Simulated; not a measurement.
A plane-wave DFT run (scalar-relativistic PAW potentials unless the input names others): input and command.

```yaml
crystal:
  lattice:
    - [4.074127, 0.0, 0.0]
    - [0.0, 4.074127, 0.0]
    - [0.0, 0.0, 4.074127]
  atoms:
    - { symbol: Cu, position: [0.0, 0.0, 0.0] }
    - { symbol: Au, position: [0.0, 0.5, 0.5] }
    - { symbol: Au, position: [0.5, 0.0, 0.5] }
    - { symbol: Au, position: [0.5, 0.5, 0.0] }
basis:
  ecutwfc: 420
kpoints:
  mp_grid: { grid: [0, 10, 10] }
hamiltonian:
  xc: pbe
scf:
  occupations: { method: gaussian, width: 0.1 }
  max_iter: 80
output:
  forces: true
  eigenvalues: true
  stress: true
```

```bash
dft run input.yaml --threads 1 --pin off --max-ram 1331MiB --backend cpu --events-out ev --progress --plain --runs-dir out
```

Problem. Will this input run?

Solution. The program refuses it, because of a mesh with a zero (kpoints.mp_grid.grid: [10, 10, 10] → [0, 10, 10]). With the sound run's settings it is accepted.

Abridged log:
```
Error: invalid value for `kpoints.mp_grid.grid`: each dimension must be in 1..=255
```